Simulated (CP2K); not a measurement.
# TiNi (P2_1/m) in CP2K: single point with PBEsol

Aim: the single point of TiNi with PBEsol.

Program: CP2K 2026.2. These are calculated values, not measurements. Logs are shortened: lines on timing, memory, paths and dates and some standing lists are left out, and cuts for length are marked.

## (1) Starting point

Symmetry: P2_1/m, No. 11, monoclinic system. Conventional cell: a = 2.884 Å, b = 4.106 Å, c = 4.667 Å, α = 90.00°, β = 97.94°, γ = 90.00°. Ni (site symmetry m) is surrounded by 7 Ti at 2.51 to 2.62 Å and 4 Ni at 2.61 to 2.88 Å. Around Ti (site symmetry m) lie 7 Ni at 2.51 to 2.62 Å and 2 Ti at 2.88 Å.

## (2) Single point, PBEsol, collinear spin, ferromagnetic start

tini_scf.inp reads:

```
&GLOBAL
  PROJECT tini_scf
  RUN_TYPE ENERGY_FORCE
  PRINT_LEVEL LOW
&END GLOBAL
&FORCE_EVAL
  METHOD QS
  STRESS_TENSOR ANALYTICAL
  &DFT
    BASIS_SET_FILE_NAME BASIS_MOLOPT_UCL
    POTENTIAL_FILE_NAME GTH_POTENTIALS
    UKS T
    MULTIPLICITY 11
    &MGRID
      CUTOFF 600
      REL_CUTOFF 60
      NGRIDS 5
    &END MGRID
    &QS
      METHOD GPW
      EPS_DEFAULT 1.0E-10
    &END QS
    &KPOINTS
      SCHEME MONKHORST-PACK 9 7 6
      GAMMA_CENTERED T
      SYMMETRY T
      SYMMETRY_BACKEND SPGLIB
    &END KPOINTS
    &SCF
      SCF_GUESS ATOMIC
      EPS_SCF 1.0E-6
      MAX_SCF 150
      ADDED_MOS 26 36
      CHOLESKY OFF
      EPS_EIGVAL 1.0E-7
      &DIAGONALIZATION ON
        ALGORITHM STANDARD
      &END DIAGONALIZATION
      &MIXING ON
        METHOD PULAY_MIXING
        ALPHA 0.4
        BETA 1.5
        NBUFFER 6
      &END MIXING
      &SMEAR ON
        METHOD FERMI_DIRAC
        ELECTRONIC_TEMPERATURE [K] 580.226
      &END SMEAR
    &END SCF
    &XC
      &XC_FUNCTIONAL
        &PBE
          PARAMETRIZATION PBESOL
        &END PBE
      &END XC_FUNCTIONAL
    &END XC
    &PRINT
      &KPOINTS ON
      &END KPOINTS
      &MULLIKEN ON
      &END MULLIKEN
      &MO ON
        ENERGIES T
        OCCUPATION_NUMBERS T
        &EACH
          QS_SCF 0
        &END EACH
        ADD_LAST NUMERIC
      &END MO
      &LOWDIN ON
      &END LOWDIN
      &HIRSHFELD ON
        SHAPE_FUNCTION DENSITY
      &END HIRSHFELD
    &END PRINT
  &END DFT
  &SUBSYS
    &CELL
      ABC 2.8837000000 4.1062000000 4.6674000000
      ALPHA_BETA_GAMMA 90.0000000000 97.9380000005 90.0000000000
      PERIODIC XYZ
    &END CELL
    &COORD
      SCALED
      Ni  0.0387000000 0.7500000000 0.1748000000
      Ni  0.9613000000 0.2500000000 0.8252000000
      Ti  0.5887000000 0.2500000000 0.2816000000
      Ti  0.4113000000 0.7500000000 0.7184000000
    &END COORD
    &KIND Ni
      BASIS_SET TZVP-MOLOPT-SR-GTH-q18
      POTENTIAL GTH-PBE-q18
      MAGNETIZATION 2.5
    &END KIND
    &KIND Ti
      BASIS_SET TZVP-MOLOPT-SR-GTH-q12
      POTENTIAL GTH-PBE-q12
      MAGNETIZATION 2.5
    &END KIND
    &PRINT
      &ATOMIC_COORDINATES ON
      &END ATOMIC_COORDINATES
      &CELL ON
      &END CELL
      &SYMMETRY ON
      &END SYMMETRY
    &END PRINT
  &END SUBSYS
  &PRINT
    &FORCES ON
    &END FORCES
    &STRESS_TENSOR ON
    &END STRESS_TENSOR
  &END PRINT
&END FORCE_EVAL
```

Potentials or basis: GTH_POTENTIALS Ni GTH-PBE-q18, Ti GTH-PBE-q12; TZVP-MOLOPT-SR-GTH basis.

Command:

```bash
$ OMP_NUM_THREADS=1 mpirun -n 3 cp2k.psmp -i tini_scf.inp -o tini_scf.out
```

tini_scf.out:

```text

 CP2K| version string:                                       CP2K version 2026.2
 CP2K| Input file name                                              tini_scf.inp

 GLOBAL| Force Environment number                                              1
 GLOBAL| Basis set file name                                    BASIS_MOLOPT_UCL
 GLOBAL| Potential file name                                      GTH_POTENTIALS
 GLOBAL| MM Potential file name                                     MM_POTENTIAL
 GLOBAL| Coordinate file name                                      __STD_INPUT__
 GLOBAL| Method name                                                        CP2K
 GLOBAL| Project name                                                   tini_scf
 GLOBAL| Run type                                                   ENERGY_FORCE
 GLOBAL| FFT library                                                       FFTW3
 GLOBAL| Diagonalization library                                       ScaLAPACK
 GLOBAL| Cholesky decomposition library                                ScaLAPACK
 GLOBAL| DGEMM library                                                      BLAS
 GLOBAL| Direct generalized diagonalization requested                          F
 GLOBAL| Matrix multiplication library                                 ScaLAPACK
 GLOBAL| Global print level                                                  LOW
 GLOBAL| Total number of message passing processes                             3
 GLOBAL| Number of threads for this process                                    1
 GLOBAL| CPU model name                                                  UNKNOWN

 CELL| Volume [angstrom^3]:                                            54.737349
 CELL| Vector a [angstrom]:       2.884     0.000     0.000   |a| =     2.883700
 CELL| Vector b [angstrom]:       0.000     4.106     0.000   |b| =     4.106200
 CELL| Vector c [angstrom]:      -0.645     0.000     4.623   |c| =     4.667400
 CELL| Angle (b,c), alpha [degree]:                                    90.000000
 CELL| Angle (a,c), beta  [degree]:                                    97.938000
 CELL| Angle (a,b), gamma [degree]:                                    90.000000
 CELL| Numerically orthorhombic:                                              NO
 CELL| Periodicity                                                           XYZ

 CELL_REF| Volume [angstrom^3]:                                        54.737349
 CELL_REF| Vector a [angstrom     2.884     0.000     0.000   |a| =     2.883700
 CELL_REF| Vector b [angstrom     0.000     4.106     0.000   |b| =     4.106200
 CELL_REF| Vector c [angstrom    -0.645     0.000     4.623   |c| =     4.667400
 CELL_REF| Angle (b,c), alpha [degree]:                                90.000000
 CELL_REF| Angle (a,c), beta  [degree]:                                97.938000
 CELL_REF| Angle (a,b), gamma [degree]:                                90.000000
 CELL_REF| Numerically orthorhombic:                                          NO
 CELL_REF| Periodicity                                                       XYZ
[... 10 lines left out ...]

  Total number of            - Atomic kinds:                                   2
                             - Atoms:                                          4
                             - Shell sets:                                     4
                             - Shells:                                        44
                             - Primitive Cartesian functions:                 24
                             - Cartesian basis functions:                    164
                             - Spherical basis functions:                    140

  Maximum angular momentum of- Orbital basis functions:                        3
                             - Local part of the GTH pseudopotential:          2
                             - Non-local part of the GTH pseudopotential:      3

 MODULE QUICKSTEP: ATOMIC COORDINATES IN ANGSTROM

   Atom Kind Element         X             Y             Z       Z(eff)     Mass
      1    1 Ni   28     -0.001072      3.079650      0.808044  18.0000  58.6934
      2    1 Ni   28      2.240198      1.026550      3.814633  18.0000  58.6934
      3    2 Ti   22      1.516122      1.026550      1.301746  12.0000  47.8670
      4    2 Ti   22      0.723003      3.079650      3.320931  12.0000  47.8670

 Crystal Symmetry Information
       International Symbol:                                              P2_1/m
       Point Group Symbol:                                                   2/m
       Schoenflies Symbol:                                                 C2h^2
       Number of Symmetry Operations:                                          4

 SCF PARAMETERS         Density guess:                                    ATOMIC
                        --------------------------------------------------------
                        max_scf:                                             150
                        max_scf_history:                                       0
[... 81 lines left out ...]
 Number of occupied orbitals:                                                 35
 Number of molecular orbitals:                                                61

 Spin 2

 Number of electrons:                                                         25
 Number of occupied orbitals:                                                 25
 Number of molecular orbitals:                                                61

 Number of orbital functions:                                                140
 Number of independent orbital functions:                                    140

 SCF WAVEFUNCTION OPTIMIZATION

  Step     Update method      Time    Convergence         Total energy    Change
  ------------------------------------------------------------------------------
     1 NoMix/Diag. 0.40E+00    9.6     0.59199562      -456.3328698634 -4.56E+02
     2 Pulay/Diag. 0.40E+00    9.5     0.15145877      -456.6308654949 -2.98E-01
     3 Pulay/Diag. 0.40E+00    9.5     0.08609047      -459.2808892232 -2.65E+00
     4 Pulay/Diag. 0.40E+00    9.5     0.07361857      -454.1735893402  5.11E+00
     5 Pulay/Diag. 0.40E+00    9.5     0.08109552      -455.4389723634 -1.27E+00
     6 Pulay/Diag. 0.40E+00    9.5     0.01517100      -454.4426910238  9.96E-01
     7 Pulay/Diag. 0.40E+00    9.7     0.01794106      -454.1842769132  2.58E-01
     8 Pulay/Diag. 0.40E+00    9.6     0.01422304      -454.5602524792 -3.76E-01
     9 Pulay/Diag. 0.40E+00    9.6     0.00747870      -454.2435014226  3.17E-01
    10 Pulay/Diag. 0.40E+00    9.6     0.00818511      -454.4177870507 -1.74E-01
    11 Pulay/Diag. 0.40E+00    9.6     0.00349312      -454.4479817698 -3.02E-02
    12 Pulay/Diag. 0.40E+00    9.6     0.00111876      -454.4541512185 -6.17E-03
    13 Pulay/Diag. 0.40E+00    9.6     0.00095193      -454.4623377767 -8.19E-03
    14 Pulay/Diag. 0.40E+00    9.6     0.00013327      -454.4629796194 -6.42E-04
    15 Pulay/Diag. 0.40E+00    9.6     0.00013841      -454.4610775982  1.90E-03
    16 Pulay/Diag. 0.40E+00    9.7     0.00006365      -454.4617267780 -6.49E-04
    17 Pulay/Diag. 0.40E+00    9.7     0.00002729      -454.4617438913 -1.71E-05
    18 Pulay/Diag. 0.40E+00    9.7     0.00000867      -454.4615684468  1.75E-04
    19 Pulay/Diag. 0.40E+00    9.7     0.00000361      -454.4617347919 -1.66E-04
    20 Pulay/Diag. 0.40E+00    9.7     0.00000503      -454.4617278746  6.92E-06
    21 Pulay/Diag. 0.40E+00    9.6     0.00000059      -454.4617217289  6.15E-06

  *** SCF run converged in    21 steps ***

  Electronic density on regular grids:        -59.9999999456        0.0000000544
  Core density on regular grids:               59.9999999984       -0.0000000016
  Total charge density on r-space grids:        0.0000000528
  Total charge density g-space grids:           0.0000000528

  Overlap energy of the core charge distribution:               0.00000000000000
  Self energy of the core charge distribution:               -736.07651531734359
  Core Hamiltonian energy:                                    199.72287804146760
  Hartree energy:                                             129.70769550021464
  Exchange-correlation energy:                                -47.81479700056146
  Electronic entropic energy:                                  -0.00098295247931
  Fermi energy:                                                 0.44319633233826

  Total energy:                                              -454.46172172894296
  Total energy (extrapolated to T->0):                       -454.46123025270333

 MO| ALPHA EIGENVALUES AND OCCUPATION NUMBERS FOR K POINT 1
 MO|
 MO|  Index      Eigenvalue [a.u.]        Eigenvalue [eV]             Occupation
 MO|      1              -3.450220             -93.885250               1.000000
 MO|      2              -3.450177             -93.884078               1.000000
 MO|      3              -1.859737             -50.606017               1.000000
 MO|      4              -1.859434             -50.597778               1.000000
 MO|      5              -1.856896             -50.528699               1.000000
 MO|      6              -1.856761             -50.525028               1.000000
[... 927 lines left out ...]
 MO|     60               1.519131              41.337665               0.000000
 MO|     61               1.524415              41.481430               0.000000
 MO| Sum:                                                              30.562219
 MO| E(Fermi):            0.443196 a.u.         12.059986 eV
 MO| Band gap:            0.017024 a.u.          0.463258 eV

 [... the levels of further k-points ...]

  Integrated spin density:                                         -0.0000012292
  Integrated absolute spin density:                                 0.0000080475

 !-----------------------------------------------------------------------------!
                     Mulliken Population Analysis

 #  Atom  Element  Kind  Atomic population (alpha,beta) Net charge  Spin moment
       1     Ni       1         9.088661     9.088658    -0.177318     0.000003
       2     Ni       1         9.088660     9.088656    -0.177316     0.000003
       3     Ti       2         5.911339     5.911343     0.177318    -0.000004
       4     Ti       2         5.911340     5.911344     0.177316    -0.000004
 # Total charge and spin       29.999999    30.000001    -0.000000    -0.000001

 !-----------------------------------------------------------------------------!

 !-----------------------------------------------------------------------------!
                           Hirshfeld Charges

  #Atom  Element  Kind  Ref Charge     Population       Spin moment  Net charge
      1       Ni     1      18.000    9.071   9.071            0.000     -0.141
      2       Ni     1      18.000    9.071   9.071            0.000     -0.141
      3       Ti     2      12.000    5.929   5.929           -0.000      0.141
      4       Ti     2      12.000    5.929   5.929           -0.000      0.141

  Total Charge                                                           -0.000
 !-----------------------------------------------------------------------------!

 LOWDIN POPULATION ANALYSIS

 #  Atom  Element  Kind  Atomic population (alpha,beta) Net charge  Spin moment
       1     Ni       1         8.955362     8.955361     0.089278     0.000001
       2     Ni       1         8.955361     8.955359     0.089280     0.000001
       3     Ti       2         6.044638     6.044640    -0.089278    -0.000002
       4     Ti       2         6.044639     6.044641    -0.089280    -0.000002
 # Total charge and spin       29.999999    30.000001    -0.000000    -0.000001

 ENERGY| Total FORCE_EVAL ( QS ) energy [hartree]           -454.461722856889480

 FORCES| Atomic forces [hartree/bohr]
 FORCES|   Atom     x               y               z               |f|
 FORCES|      1  1.08678332E-03  1.36423584E-14 -2.64959387E-03   2.86381663E-03
 FORCES|      2 -1.08677837E-03  5.33914931E-15  2.64958013E-03   2.86380203E-03
 FORCES|      3 -1.05418925E-03 -9.53295539E-16 -4.85680013E-07   1.05418936E-03
 FORCES|      4  1.05418389E-03 -3.19375515E-15  4.99516556E-07   1.05418401E-03
 FORCES| Sum    -4.10183075E-10  1.48344570E-14  9.05362313E-11
 FORCES| Total atomic force                                       4.20055906E-10

 STRESS| Analytical stress tensor [bar]
 STRESS|                        x                   y                   z
 STRESS|      x       -4.01251782224E+04  -3.66426191927E-10  -8.34455827462E+03
 STRESS|      y       -3.66426191927E-10  -6.86361458528E+04   5.84835475871E-09
 STRESS|      z       -8.34455827462E+03   5.84835475871E-09  -5.80632800924E+04
 STRESS| 1/3 Trace                                            -5.56082013892E+04
 STRESS| Determinant                                          -1.55129207396E+14

 STRESS| Eigenvectors and eigenvalues of the analytical stress tensor [bar]
 STRESS|                        1                   2                   3
 STRESS| Eigenvalues  -6.86361458528E+04  -6.13447608795E+04  -3.68436974354E+04
 STRESS|      x          -0.000000000000      0.365967454652      0.930627649565
 STRESS|      y           1.000000000000      0.000000000001     -0.000000000000
 STRESS|      z          -0.000000000001      0.930627649565     -0.365967454652
```

Wall time 3.7 min (3 MPI ranks of Arm Neoverse V1, shared host).

What came out:

```
Free energy            : -12366.5324 eV
Pressure               : -5.6 GPa
Largest force          : 0.147 eV/Å
Band gap on the k mesh : none (metal or under the smearing width)
Net moment             : 0.00 μB per cell
Absolute moment        : 0.00 μB per cell
Mulliken charges       : Ni -0.18; Ti +0.18 e
Hirshfeld charges      : Ni -0.14; Ti +0.14 e
```

Forces on the atoms (eV/Å):
```
Ni   0.056  0.000 -0.136
Ni  -0.056  0.000  0.136
Ti  -0.054  0.000  0.000
Ti   0.054  0.000  0.000
```

Stress tensor (GPa, compression positive):
```
-4.01  0.00 -0.83
 0.00 -6.86  0.00
-0.83  0.00 -5.81
```

Levels at points of the mesh, in eV from the Fermi level:
Spin up:
```tsv
k point	band 28	band 29	band 30	band 31	band 32	band 33
(0.00, 0.00, 0.00)	-1.38	-0.42	0.20	0.32	0.40	1.19
(0.00, 0.00, 0.50)	-1.64	-0.70	0.16	0.19	0.40	0.59
```
Spin down:
```csv
k point,band 28,band 29,band 30,band 31,band 32,band 33
"(0.00, 0.00, 0.00)",-1.38,-0.42,0.20,0.32,0.40,1.19
"(0.00, 0.00, 0.50)",-1.64,-0.70,0.16,0.19,0.40,0.59
```

Caveat: the starting moments collapsed, and a magnetic state may lie lower; Mulliken charges move with the basis; the potentials were made for another functional, which shifts forces and pressure; the basis of atomic orbitals isn't converged, which shifts pressures, moduli and gaps.

## (3) For comparison

An earlier run on the cell as given: functional PBEsol; potentials or basis GTH_POTENTIALS Ni GTH-PBE-q18, Ti GTH-PBE-q12; TZVP-MOLOPT-SR-GTH basis; density cutoff 8163 eV; k mesh 9 × 7 × 6; occupations fermi-dirac, width 0.05 eV; collinear spin, ferromagnetic start; starting moments [1.0, 1.0, 1.0, 1.0] μB.

- Pressure: -5.6 GPa
- Largest force: 0.147 eV/Å
- Net moment: 0.00 μB per cell
- Absolute moment: 0.00 μB per cell
- Mulliken charges: Ni -0.18; Ti +0.18 e
- Hirshfeld charges: Ni -0.14; Ti +0.14 e
